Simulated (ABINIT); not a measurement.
TePd: equation of state with PBEsol

The system is TePd.

```xyz
4
Lattice="4.1521 0.0000 0.0000 -2.0760 3.5958 0.0000 0.0000 0.0000 5.6719" Properties=species:S:1:pos:R:3 pbc="T T T"
Te    2.0761    1.1986    4.2539
Te    0.0000    2.3972    1.4180
Pd    0.0000    0.0000    2.8359
Pd    0.0000    0.0000    0.0000
```

```json
{
 "Program": "ABINIT 10.8.3 (patched build)",
 "Task": "equation of state",
 "Functional": "PBEsol",
 "Potentials or basis": "PseudoDojo NC SR PBEsol v0.4.1 standard",
 "Cutoff": "1116 eV",
 "k mesh": "7 × 7 × 5",
 "Occupations": "fermi-dirac, width 0.05 eV",
 "Spin": "no spin polarisation"
}
```

```yaml
Equilibrium_volume: 21.11 Å³/atom
Bulk_modulus_at_fixed_shape_and_positions: 116 GPa
Pressure_derivative_of_the_bulk_modulus: 5.1
```

Energy against volume, from the lowest point:
```tsv
volume (Å³/atom)	energy (meV/atom)
19.900	28.54
20.324	11.57
20.747	2.35
21.171	0.00
21.594	3.73
22.018	12.83
22.441	26.67
```

Wall time 33 min on 1 thread of Arm Neoverse V1, on a shared host, peak memory 0.24 GiB.

Caveat: pressures at fixed basis lie under the slope of the energies; the cell was scaled at fixed shape and fractional positions, which overstates the stiffness of a crystal with free parameters, most of all of layers and chains. The run has no spin-orbit coupling, so splittings on Te are missing.
